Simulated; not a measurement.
## Stress against strain in AlN

```
CELL_PARAMETERS angstrom
0.00000 1.97800 1.97800
1.97800 0.00000 1.97800
1.97800 1.97800 0.00000
ATOMIC_POSITIONS crystal
Al 0.00000 0.00000 0.00000
N 0.50000 0.50000 0.50000
```

Atoms are numbered in the order listed.

Conventional cell: a = 3.956 Å, b = 3.956 Å, c = 3.956 Å, α = 90.00°, β = 90.00°, γ = 90.00°. Al (atom 1) has 6 N at 1.98 Å as nearest neighbours. N (atom 2) has 6 Al at 1.98 Å as nearest neighbours.

The geometry is COD entry 1523095, unchecked; take it as a test cell.

Computed with an electronic-structure code, DFT, LDA, all-electron LAPW, scalar-relativistic.

Numerical set-up: a Γ-centred 10×10×10 k mesh, Fermi–Dirac smearing of 0.02 eV, basis error target 1 meV/atom, no spin polarisation.

The strain is applied along the Cartesian axes of the cell as listed (γ is the engineering shear, twice εxy = εyz = εzx). Fractional coordinates are held (clamped ions).

σ is the change of stress from the unstrained cell, whose pressure is 12.45 GPa (positive in compression); in σ tension is positive, so slopes are stress–strain coefficients at that pressure.

Only quantities that a quadratic follows smoothly over the whole series are listed; rougher ones are left out.

```
      γ  σxy (GPa)
-0.0300      -9.90
-0.0200      -6.70
 0.0000       0.00
 0.0100       3.50
 0.0200       7.09
 0.0300      10.77
```

Fit the series and read off the stiffness at zero strain.

Least-squares fits y = p0 + p1 x + p2 x² to the rows give σxy (GPa): p1 = 345, p2 = 480. So C44 (clamped ions) = 345 GPa.

One run, at γ = -0.0100, is withheld. Predict its row.

The fits give -3.40; the run gave -3.40.

Run times: 7 timed runs behind this (inputs of 2 atoms) needed 6.3 to 8.2 s of wall time each (median 7 s), on one thread of Arm Neoverse V1 or Intel Xeon 6975P-C (Granite Rapids). Launch command: `dft run input.yaml --threads 1 --pin off --max-ram 3072MiB --backend cpu --events-out ev --progress --plain --runs-dir out`. The hosts were shared, and the program was a development build.
